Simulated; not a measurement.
The system is Ge2Mo.

```
Mo Ge
1.0
    -1.66010    1.66010    4.09319
     1.66010   -1.66010    4.09319
     1.66010    1.66010   -4.09319
Mo Ge
1 2
Cartesian
  0.0000 0.0000 0.0000
  0.0000 0.0000 2.7697
  0.0000 0.0000 5.4167
```

The cell comes from a database or a generator and needn't be the stable form of this composition.

Program: an electronic-structure code. Alike in all runs: task band structure; potentials or basis all-electron LAPW, scalar-relativistic; no spin polarisation; cell as given; k mesh 11 × 11 × 11; smearing fermi-dirac 0.05 eV; basis error allowed 0.002 eV/atom.

Q: Order these runs on this cell by their pressure, lowest first.
A. level r2SCAN; cutoff (eV) 238
B. level PBEsol; cutoff (eV) 239
C. level LDA; cutoff (eV) 239

A: C (-5.8 GPa), B (-2.3 GPa), A (-0.1 GPa).

Cost: 3 timed runs behind this (inputs of 3 atoms) needed 29 to 30 s of wall time each, on 2 threads of Arm Neoverse V2. The hosts were shared with other jobs. The program was a development build.
